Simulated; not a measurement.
Structure: SrO₆I₂ (C2/c) from a database of computed structures, at its r2SCAN minimum. Space group C2/c (No. 15), monoclinic; a = 12.012 Å, b = 8.022 Å, c = 7.947 Å, β = 127.0° in the conventional setting, 16.98 Å³ an atom. Sr is surrounded by 10 O at 2.62–3.07 Å; I is surrounded by 3 O at 1.81–1.83 Å; O is surrounded by 1 I at 1.82 Å and 1 Sr at 2.64 Å; O is surrounded by 1 I at 1.83 Å and 2 Sr at 2.66–3.07 Å; O is surrounded by 1 I at 1.81 Å and 2 Sr at 2.62–2.78 Å.

The questions ask for values computed with a plane-wave code on this geometry. Non-magnetic throughout; all numbers are computed.

Question: Is there a gap with r2SCAN, and of what kind?

Answer: With r2SCAN the valence top lies at Y₂–Γ (0.50 of the way from Y₂) and the conduction bottom at V₂, 3.96 eV higher; the smallest vertical gap, at V₂, is 4.02 eV.

Question: What does PBE+SOC give for the gap (4×4×4 mesh)?

Answer: The PBE+SOC gap is indirect, 3.49 eV (k = (0.260, 0.260, 0.021) to V₂), below the direct gap of 3.55 eV at V₂. The gap differs by -0.47 eV from r2SCAN's.

Question: What does HSE06 give for the gap (2×2×2 mesh)?

Answer: With HSE06 the valence top lies at Γ and the conduction bottom at V₂, 4.84 eV higher; the smallest vertical gap, at V₂, is 4.93 eV. The gap differs by +0.88 eV from r2SCAN's.

Question: How does the gap change from r2SCAN to PBE0 (2×2×2)?

Answer: With PBE0 the valence top lies at Γ and the conduction bottom at V₂, 5.58 eV higher; the smallest vertical gap, at V₂, is 5.68 eV. The gap differs by +1.62 eV from r2SCAN's.

Only the levels marked +SOC include spin-orbit coupling.

Where an edge lies off the special points, it is a point of the mesh or the k point where a search put PBE's edge or least direct gap, reused for the other functionals, whose own edges may lie a little apart.

Coordinates of k points refer to the reciprocal vectors of the primitive cell of the runs.

The meshes of the hybrids are coarse, so their gaps aren't converged to the digits shown.

PBE's own run along the path (3.54 eV) came before the search for the edges and missed one, so it isn't listed.

Cost: 7 timed runs behind this (inputs of 18 atoms) took 7.1 to 61 s of wall time each (median 55 s), on one NVIDIA H100 GPU, with 4 threads of AMD EPYC 7R13 (Zen 3). Of these: PBE band structure, 7.1 s; r2SCAN single point, 8.5 s; HSE06 single point, 55 s; PBE0 single point, 56 s; r2SCAN relaxation, 58 s; PBE relaxation, 61 s. Each time covers all that its run computed. The hosts were shared, and the program was a development build.
